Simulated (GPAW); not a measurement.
Set up this calculation in GPAW 26.7.0, as an ASE script.

```
Task                : band structure
Functional          : PBEsol
Potentials or basis : PAW data sets generated in the run's folder for this functional
Cutoff              : 600 eV
Basis               : pw
k mesh              : 7 × 7 × 2
Occupations         : fermi-dirac, width 0.05 eV
Spin                : no spin polarisation
Hubbard terms       : Mo d U = 2 eV
Maxiter             : 150
Band path           : GMKGALHA,LM,KH
Band points         : 80
```

Crystal: MoWSe4.

```
W Mo Se
1.0
     3.32763    0.00000    0.00000
    -1.66381    2.88181    0.00000
     0.00000    0.00000   14.32333
W Mo Se
1 1 4
Direct
  0.33333 0.66667 0.00000
  0.00000 0.00000 0.50000
  0.00000 0.00000 0.88257
  0.33333 0.66667 0.61682
  0.33333 0.66667 0.38318
  0.00000 0.00000 0.11743
```

The cell comes from a database or a generator and needn't be the stable form of this composition.

One way to write it, as run:

run.py

```python
from ase import Atoms
from ase.dft.bandgap import bandgap
from ase.io import write
from ase.units import GPa
from gpaw import GPAW, PW, setup_paths

setup_paths.insert(0, '.')

atoms = Atoms(['W', 'Mo', 'Se', 'Se', 'Se', 'Se'],
              cell=[[3.3276276689, 0.0, 0.0],
                    [-1.6638138344, 2.8818100956, 0.0],
                    [0.0, 0.0, 14.32333]],
              scaled_positions=[[0.3333333333, 0.6666666667, 0.0],
                                [0.0, 0.0, 0.5],
                                [0.0, 0.0, 0.882569],
                                [0.3333333333, 0.6666666667, 0.616817],
                                [0.3333333333, 0.6666666667, 0.383183],
                                [0.0, 0.0, 0.117431]],
              pbc=True)

calc = GPAW(mode=PW(600),
            xc='PBEsol',
            kpts={'size': (7, 7, 2), 'gamma': True},
            occupations={'name': 'fermi-dirac', 'width': 0.05},
            setups={'Mo': ':d,2.0'},
            nbands=46,
            convergence={'density': 1e-05, 'energy': 1e-05},
            maxiter=150,
            txt='gpaw.txt')
atoms.calc = calc
energy = atoms.get_potential_energy()
forces = atoms.get_forces()
stress = atoms.get_stress()
calc.write('gs.gpw')
write('result.traj', atoms)
print(f'Energy: {energy:.6f} eV')
print('Forces (eV/A):')
print(forces.round(4))
print('Stress (GPa):', (stress / GPa).round(3))
print('Fermi level:', round(calc.get_fermi_level(), 4), 'eV')
print(f'Gap: {bandgap(calc)[0]:.4f} eV, direct: {bandgap(calc, direct=True)[0]:.4f} eV')

path = atoms.cell.bandpath('GMKGALHA,LM,KH', npoints=80, eps=1e-4)
bs_calc = calc.fixed_density(kpts=path, symmetry='off', nbands=72,
                             convergence={'bands': 'CBM+6.0', 'eigenstates': 1e-6}, txt='bands.txt')
bs = bs_calc.band_structure()
bs.write('bs.json')
print(f'Gap on the path: {bandgap(bs_calc)[0]:.4f} eV')
```

Potentials or basis: PAW data sets generated in the run's folder for this functional, pw.

Run with:

```bash
$ gpaw-setup -f PBEsol Mo Se W
$ OMP_NUM_THREADS=1 python run.py
```

Results of the run:

| Quantity | Value |
| --- | --- |
| Pressure | -4.6 GPa |
| Largest force | 0.475 eV/Å |
| Band gap on the k mesh | 1.34 eV, indirect (least direct gap 1.57 eV) |
| Band gap along the path | 1.14 eV, direct |

Caveat: spin-orbit coupling is left out, which moves the levels of the heavy elements; the mesh misses the band edges, which the band path finds closer together; this functional lacks dispersion, which binds the layers, so the pressure and a relaxed spacing across them are unreliable.

Run time: 4.6 min on 1 thread of Arm Neoverse V2 (shared host), peak memory 0.85 GiB.
